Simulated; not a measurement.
**Compressing YTe**

Method: DFT PBEsol, scalar-relativistic, plane waves, PAW. Run with 420 eV cutoff, 12×12×12 k-mesh, Gaussian smearing of 0.10 eV, no spin polarisation.

The relaxed crystal:

```
Y Te
1.0
     0.00000    3.03980    3.03980
     3.03980    0.00000    3.03980
     3.03980    3.03980    0.00000
Y Te
1 1
Direct
  0.00000 0.00000 0.00000
  0.50000 0.50000 0.50000
```

Cell and atoms are relaxed at each pressure within the symmetry of the start, at zero temperature, so transitions that lower the symmetry aren't seen. The k-mesh given is that at zero pressure and may differ at others. a, b and c are the lengths of the cell vectors above.

A cell with an odd number of electrons and no spin polarisation is a metal by construction and may be lower with spin.

Pressures computed: -3, 3, 8, 15, 30, 60 GPa.

Task: At which pressure does the cell have a = 3.781, b = 3.781 and c = 3.781 Å?

Result: About 60 GPa, where V/V0 = 0.680.

Cost: 7 of the runs behind this (inputs of 2 atoms) took 13 to 24 s of wall time each (median 15 s), on one thread of Arm Neoverse V2. Among them: PBEsol cell relaxation, 15 s. The hosts were shared, so the times are rough. The program was a development build.
